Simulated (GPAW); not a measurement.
AlCu3: relaxation of cell and atoms with PBEsol

AlCu3:

```xyz
4
Lattice="0.0000 2.8880 2.8880 2.8880 0.0000 2.8880 2.8880 2.8880 0.0000" Properties=species:S:1:pos:R:3 pbc="T T T"
Cu    4.3320    4.3320    4.3320
Cu    1.4440    1.4440    1.4440
Cu    2.8880    2.8880    2.8880
Al    0.0000    0.0000    0.0000
```

The cell comes from a database or a generator and needn't be the stable form of this composition.

```json
{
  "Program": "GPAW 26.7.0",
  "Task": "relaxation of cell and atoms",
  "Functional": "PBEsol",
  "Potentials or basis": "PAW data sets generated in the run's folder for this functional",
  "Cutoff": "600 eV",
  "Basis": "pw",
  "k mesh": "8 × 8 × 8",
  "Occupations": "fermi-dirac, width 0.05 eV",
  "Spin": "no spin polarisation",
  "Target pressure": "5 GPa",
  "Maxiter": "150",
  "Optimizer": "BFGS",
  "Fmax": "0.02 eV/Å",
  "Max steps": "60",
  "Convergence": "density=1e-05 forces=0.0001"
}
```

```
Relaxed volume                                         : 11.72 Å³/atom
Relaxed cell                                           : a = 4.048 Å, b = 4.048 Å, c = 4.048 Å, α = 60.00°, β = 60.00°, γ = 60.00°
Space group after relaxing (to 0.05 Å)                 : Fm-3m (No. 225)
Energy change on relaxing (the enthalpy is what falls) : +6.1 meV/atom
Ionic steps                                            : 3
Pressure after relaxing                                : 5.1 GPa
Band gap on the k mesh                                 : none (metal or under the smearing width)
```

The path:
| step | energy change (eV) | largest force (eV/Å) | pressure (GPa) | volume (Å³) |
| --- | --- | --- | --- | --- |
| 1 | 0.0000 | 0.0000 | 0.71 | 48.18 |
| 2 | 0.0012 | 0.0000 | 1.24 | 48.01 |
| 3 | 0.0243 | 0.0000 | 5.13 | 46.89 |

Final structure:
```
CELL_PARAMETERS angstrom
0.00000 2.86202 2.86202
2.86202 0.00000 2.86202
2.86202 2.86202 0.00000
ATOMIC_POSITIONS crystal
Cu 0.75000 0.75000 0.75000
Cu 0.25000 0.25000 0.25000
Cu 0.50000 0.50000 0.50000
Al 0.00000 0.00000 0.00000
```

Levels at points of the mesh, in eV from the Fermi level:
| k point | band 14 | band 15 | band 16 | band 17 | band 18 | band 19 | band 20 | band 21 | band 22 | band 23 |
| --- | --- | --- | --- | --- | --- | --- | --- | --- | --- | --- |
| (0.00, 0.00, 0.00) | -2.66 | -2.54 | -2.54 | 3.79 | 3.79 | 3.79 | 4.27 | 4.27 | 4.27 | 5.38 |
| (0.50, 0.50, 0.00) | -2.40 | -2.40 | -2.36 | -2.26 | -2.26 | -2.14 | 2.07 | 2.48 | 11.07 | 11.07 |
| (0.50, 0.50, 0.50) | -2.66 | -2.49 | -2.49 | -2.20 | 2.69 | 2.69 | 3.00 | 3.00 | 3.78 | 5.74 |

Run time: 110 s on 1 thread of Arm Neoverse V2 (shared host), peak memory 0.22 GiB.

Caveat: with this Cu data set, volumes or pressures lay over 1.5 % or 2 GPa off other programs in two to four cells of ten; the real-space grid changes only in steps as the cell moves.
